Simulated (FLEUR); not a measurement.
Here is a FLEUR MaX-R8.1 (later development tree) calculation.

Contents of inp.xml:

```xml
<?xml version="1.0" encoding="UTF-8" standalone="no"?>
<fleurInput fleurInputVersion="0.39">
   <comment>
      TiSi                                                                                                
   </comment>
   <calculationSetup>
      <cutoffs Kmax="4.69" Gmax="14.5" GmaxXC="14.5" numbands="0"/>
      <scfLoop itmax="60" minDistance="0.00001" maxIterBroyd="15" imix="Anderson" alpha="0.05" precondParam="0.0" spinf="2.0" sdNocoIR="T"/>
      <coreElectrons ctail="T" frcor="F" kcrel="0" coretail_lmax="0"/>
      <xcFunctional name="PBEs" relativisticCorrections="F"/>
      <magnetism jspins="1"/>
      <soc l_soc="F" theta="0.0" phi="0.0" spav="F"/>
      <expertModes spex="0" secvar="F"/>
      <geometryOptimization l_f="T" forcealpha="1.0" forcemix="BFGS" epsdisp="0.0005" epsforce="0.0002"/>
      <ldaU l_linMix="F" mixParam="0.05" spinf="1.0"/>
   </calculationSetup>
   <cell>
      <bzIntegration valenceElectrons="24.0" mode="hist" fermiSmearingEnergy="0.00183747">
         <kPointListSelection listName="default-1"/>
         <!-- k-points included here -->
         <xi:include xmlns:xi="http://www.w3.org/2001/XInclude" href="kpts.xml"> </xi:include>
      </bzIntegration>
      <!-- symmetry operations included here -->
      <xi:include xmlns:xi="http://www.w3.org/2001/XInclude" href="sym.xml"> </xi:include>
      <bulkLattice scale="1.0">
         <bravaisMatrix>
            <row-1>    7.1789731713230447     0.0000000000000000     0.0000000000000000</row-1>
            <row-2>    0.0000000000000000     3.4141625201364461     4.0430331387853320</row-2>
            <row-3>    0.0000000000000000    -3.4141625201364461     4.0430331387853320</row-3>
         </bravaisMatrix>
      </bulkLattice>
   </cell>
   <atomSpecies>
      <species name="Titanium (Ti)" element="Ti" atomicNumber="22">
         <mtSphere radius="2.36" gridPoints="803" logIncrement="0.015"/>
         <atomicCutoffs lmax="10" lnonsphr="10"/>
         <electronConfig flipSpins="F">
            <coreConfig>(1s1/2) (2s1/2) (2p1/2) (2p3/2)</coreConfig>
            <valenceConfig>(3s1/2) (3p1/2) (3p3/2) (4s1/2) (3d3/2) (3d5/2)</valenceConfig>
            <stateOccupation state="(3d3/2)" spinUp="0.400000" spinDown="0.400000"/>
            <stateOccupation state="(3d5/2)" spinUp="0.600000" spinDown="0.600000"/>
         </electronConfig>
         <energyParameters s="4" p="4" d="3" f="4"/>
         <lo type="SCLO" l="0" n="3" eDeriv="0"/>
         <lo type="SCLO" l="1" n="3" eDeriv="0"/>
         <lo type="SCLO" l="1" n="3" eDeriv="1"/>
         <lo type="SCLO" l="2" n="3" eDeriv="2"/>
         <lo type="SCLO" l="3" n="4" eDeriv="2"/>
      </species>
      <species name="Silicon (Si)" element="Si" atomicNumber="14">
         <mtSphere radius="2.09" gridPoints="707" logIncrement="0.016"/>
         <atomicCutoffs lmax="9" lnonsphr="9"/>
         <electronConfig flipSpins="F">
            <coreConfig>(1s1/2)</coreConfig>
            <valenceConfig>(2s1/2) (2p1/2) (2p3/2) (3s1/2) (3p1/2) (3p3/2)</valenceConfig>
            <stateOccupation state="(3p1/2)" spinUp="0.333333" spinDown="0.333333"/>
            <stateOccupation state="(3p3/2)" spinUp="0.666667" spinDown="0.666667"/>
         </electronConfig>
         <energyParameters s="3" p="3" d="3" f="4"/>
         <lo type="SCLO" l="0" n="2" eDeriv="0"/>
         <lo type="SCLO" l="1" n="2" eDeriv="0"/>
         <lo type="SCLO" l="2" n="3" eDeriv="2"/>
         <lo type="SCLO" l="3" n="4" eDeriv="2"/>
      </species>
   </atomSpecies>
   <atomGroups>
      <atomGroup species="Titanium (Ti)">
         <relPos label="                   1">.0018420000 .0452910000 .0594410000</relPos>
         <force calculate="T" relaxXYZ="TTT"/>
      </atomGroup>
      <atomGroup species="Silicon (Si)">
         <relPos label="                   2">-.4970380000 -.4441460000 -.4343750000</relPos>
         <force calculate="T" relaxXYZ="TTT"/>
      </atomGroup>
   </atomGroups>
   <output dos="F" band="F" slice="F">
      <checks vchk="F" cdinf="F"/>
      <bandDOS minEnergy="-.5*Htr" maxEnergy="0.5*Htr" sigma="0.015" storeEVData="T"/>
      <vacuumDOS vacdos="F" integ="F" star="F" nstars="0" locx1="0.0" locy1="0.0" locx2="0.0" locy2="0.0" nstm="0" tworkf="0.0"/>
      <unfoldingBand unfoldBand="F" supercellX="1" supercellY="1" supercellZ="1"/>
      <plotting iplot="0" polar="F">
         <plot TwoD="T" vec1="  1.0  0.0  0.0" vec2="  0.0  1.0  0.0" vec3="  0.0  0.0  1.0" zero="  0.0  0.0  0.0" file="plot"/>
      </plotting>
      <chargeDensitySlicing numkpt="0" minEigenval="0.0" maxEigenval="0.0" nnne="0" pallst="F"/>
      <specialOutput eonly="F"/>
      <moessbauerParams electricFieldGradient="T" isomerShift="T" coreHyperfine="T" valenceHyperfine="T"/>
      <magneticCircularDichroism mcd="F" energyLo="-10.0" energyUp="0.0"/>
   </output>
  <!-- We include the file relax.xml here to enable relaxations (see documentation) -->
  <xi:include xmlns:xi="http://www.w3.org/2001/XInclude" href="relax.xml"> <xi:fallback/> </xi:include>
</fleurInput>
```

crystal.txt

```
TiSi
&input cartesian=F /
3.7989490000  0.0000000000  0.0000000000
0.0000000000  1.8066970000  2.1394810000
0.0000000000  -1.8066970000  2.1394810000
1.8897261246
1.0 1.0 1.0

2
22 0.0018420000  0.0452910000  0.0594410000
14 0.5029620000  0.5558540000  0.5656250000

&kpt div1=7 div2=10 div3=10 gamma=T /
```

Potentials or basis: all-electron, FLAPW.

Command:

```sh
$ inpgen -f crystal.txt -profile fastHighL
$ # inp.xml edited to the form shown
$ fleur_MPI
```

What does it give for the band gap on the k mesh?

None (metal or under the smearing width).

Predict the largest force.

0.067 eV/Å.

Forces on the atoms (eV/Å):
```
Ti   0.035  0.049  0.029
Si  -0.035 -0.049 -0.029
```

Cost: the PBEsol single point behind this (2 atoms in its input) took 13 min of wall time on one thread of AMD EPYC 9R45 (Zen 5). Launch command: `inpgen -f crystal.txt -profile fastHighL; fleur_MPI`. The host was shared, so the time is rough.
